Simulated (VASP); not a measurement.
# MgTe: convergence, band structure

MgTe, F-43m (no. 216), 2 atoms in the cell. PBEsol, spin-orbit coupling; PAW potentials Te, Mg (PBE set). VASP 6.6.1.

Wanted: band energies at the path's corners within 0.02 eV; smallest gap over path and mesh within 0.01 eV.

What the run is for: bands; Accuracy asked: standard; Route: fixed density (ICHARG 11).

Band energies at the path's corners: counted from the valence top.

POSCAR:
```
MgTe
1.0
    0.0000000000      3.2319988239      3.2319988239
    3.2319988239      0.0000000000      3.2319988239
    3.2319988239      3.2319988239      0.0000000000
Te Mg
1 1
Direct
    0.2500000000      0.2500000000      0.2500000000
    0.0000000000      0.0000000000      0.0000000000
```

The series start from Plane-wave cutoff (eV): 230; k-point mesh: 5 × 5 × 5; k points a path segment: 12; Electronic threshold (eV): 1e-6; Precision mode (PREC): Accurate; Bands in all (NBANDS): 32; Aspherical gradient terms in the spheres (LASPH): yes. Each series keeps the choices made before it, and each single choice may use up half of a tolerance. Times cover all steps of a run.

## Plane-wave cutoff (eV)

| Plane-wave cutoff (eV) | Band energies at the path's corners, largest deviation (eV) | Smallest gap over path and mesh (eV) | Time (s) |
|---|---|---|---|
| 160 | 0.003 | 2.030 | 58 |
| 200 | 0.002 | 2.032 | 80 |
| 230 | 0.001 | 2.033 | 75 |
| 260 | 0.001 | 2.033 | 83 |
| 320 | 0.000 | 2.033 | 153 |
| 400 | 0.000 | 2.033 | 186 |
| 500 (reference) | 0.000 | 2.033 | 250 |

Chosen: 160, the loosest value from which every tighter one stays within half of the tolerance.

## k-point mesh

| k-point mesh | Band energies at the path's corners, largest deviation (eV) | Smallest gap over path and mesh (eV) | Time (s) |
|---|---|---|---|
| 2 × 2 × 2 | 0.165 | 1.957 | 43 |
| 3 × 3 × 3 | 0.043 | 2.009 | 47 |
| 4 × 4 × 4 | 0.012 | 2.026 | 45 |
| 5 × 5 × 5 | 0.003 | 2.030 | 58 |
| 6 × 6 × 6 | 0.001 | 2.032 | 49 |
| 8 × 8 × 8 (reference) | 0.000 | 2.032 | 61 |

Chosen: 5 × 5 × 5.

## Electronic threshold (eV)

| Electronic threshold (eV) | Band energies at the path's corners, largest deviation (eV) | Smallest gap over path and mesh (eV) | Time (s) |
|---|---|---|---|
| 0.001 | 0.006 | 2.028 | 21 |
| 0.0001 | 0.003 | 2.025 | 24 |
| 1e-5 | 0.001 | 2.030 | 25 |
| 1e-6 | 0.000 | 2.030 | 27 |
| 1e-7 (reference) | 0.000 | 2.031 | 31 |

Chosen: 1e-5.

## Precision mode (PREC)

| Precision mode (PREC) | Band energies at the path's corners, largest deviation (eV) | Smallest gap over path and mesh (eV) | Time (s) |
|---|---|---|---|
| SingleN | 0.091 | 2.084 | 12 |
| Normal | 0.001 | 2.030 | 12 |
| Accurate (reference) | 0.000 | 2.030 | 25 |

Chosen: Normal.

## Bands in all (NBANDS)

| Bands in all (NBANDS) | Band energies at the path's corners, largest deviation (eV) | Smallest gap over path and mesh (eV) | Time (s) |
|---|---|---|---|
| 12 | 0.015 | 2.030 | 8.4 |
| 14 | 0.000 | 2.030 | 7.7 |
| 16 | 0.000 | 2.030 | 8.0 |
| 20 | 0.001 | 2.030 | 8.5 |
| 32 | 0.001 | 2.030 | 12 |
| 52 (reference) | 0.000 | 2.030 | 16 |

Chosen: 14.

## Aspherical gradient terms in the spheres (LASPH)

| Aspherical gradient terms in the spheres (LASPH) | Band energies at the path's corners, largest deviation (eV) | Smallest gap over path and mesh (eV) | Time (s) |
|---|---|---|---|
| yes | 0.000 | 2.030 | 7.7 |
| no | 0.000 | 2.030 | 5.2 |

Chosen: yes; no would be accurate enough too and is faster here.

Also changed on the way, by series that aren't shown: k points a path segment: 5.

## All choices together

| Input | Band energies at the path's corners, largest deviation (eV) | Smallest gap over path and mesh (eV) | Time (s) |
|---|---|---|---|
| the program's defaults (naive) | 0.017 | 2.023 | 28 |
| chosen settings | 0.005 | 2.030 | 7.7 |
| reference settings throughout | 0.000 | 2.036 | 1118 |

The tolerance is met.

## The input

INCAR.step1:
```
SYSTEM = MgTe
  GGA = PS
  LSORBIT = .True.
  MAGMOM = 0 0 0 0 0 0
  LORBIT = 11
  ISMEAR = 0
  SIGMA = 0.03
  LWAVE = .False.
  LCHARG = .True.
  NBANDS = 14
  PREC = Normal
  LASPH = .True.
  LREAL = .False.
  ALGO = Normal
  EDIFF = 1E-5
  NELM = 200
  GGA_COMPAT = .False.
  ENCUT = 160
  EFERMI = MIDGAP
```

INCAR.step2, as INCAR.step1 but for:
```
- LCHARG = .True.
+ LCHARG = .False.
+ ICHARG = 11
```

KPOINTS.step1:
```
Automatic mesh
0
Gamma
  5 5 5
  0 0 0
```

KPOINTS.step2:
```
path GXWKGLUWLK,UX
5
line-mode
reciprocal
 0.0000000000  0.0000000000  0.0000000000  G
 0.5000000000  0.0000000000  0.5000000000  X

 0.5000000000  0.0000000000  0.5000000000  X
 0.5000000000  0.2500000000  0.7500000000  W

 0.5000000000  0.2500000000  0.7500000000  W
 0.3750000000  0.3750000000  0.7500000000  K

 0.3750000000  0.3750000000  0.7500000000  K
 0.0000000000  0.0000000000  0.0000000000  G

 0.0000000000  0.0000000000  0.0000000000  G
 0.5000000000  0.5000000000  0.5000000000  L

 0.5000000000  0.5000000000  0.5000000000  L
 0.6250000000  0.2500000000  0.6250000000  U

 0.6250000000  0.2500000000  0.6250000000  U
 0.5000000000  0.2500000000  0.7500000000  W

 0.5000000000  0.2500000000  0.7500000000  W
 0.5000000000  0.5000000000  0.5000000000  L

 0.5000000000  0.5000000000  0.5000000000  L
 0.3750000000  0.3750000000  0.7500000000  K

 0.6250000000  0.2500000000  0.6250000000  U
 0.5000000000  0.0000000000  0.5000000000  X
```

Commands (each step's output is kept before the next begins):
```
cat potpaw_PBE.64/Te/POTCAR potpaw_PBE.64/Mg/POTCAR > POTCAR
cp INCAR.step1 INCAR
cp KPOINTS.step1 KPOINTS
mpirun -np 1 vasp_ncl > vasp.out
cp INCAR.step2 INCAR
cp KPOINTS.step2 KPOINTS
mpirun -np 1 vasp_ncl > vasp.out
```

Limits: PBEsol gaps are mostly well below measured ones.

The chosen input took VASP 6.6.1 7.7 s on 1 core (Intel Xeon Platinum 8488C (Sapphire Rapids)), a shared host.

## An input that fails: spin-orbit coupling in the collinear program

What the run shows: ERROR: Noncollinear calculations require that VASP is compiled without the flag -DNGXhalf and-DNGZhalf. You probably tried to run a noncollinear calculation (LNONCOLLINEAR=T) with the executable vasp_std. Use vasp_ncl ….

Changes against the starting input:
```
- NELM = 200
+ NELM = 92
- vasp_ncl
+ vasp_std
```
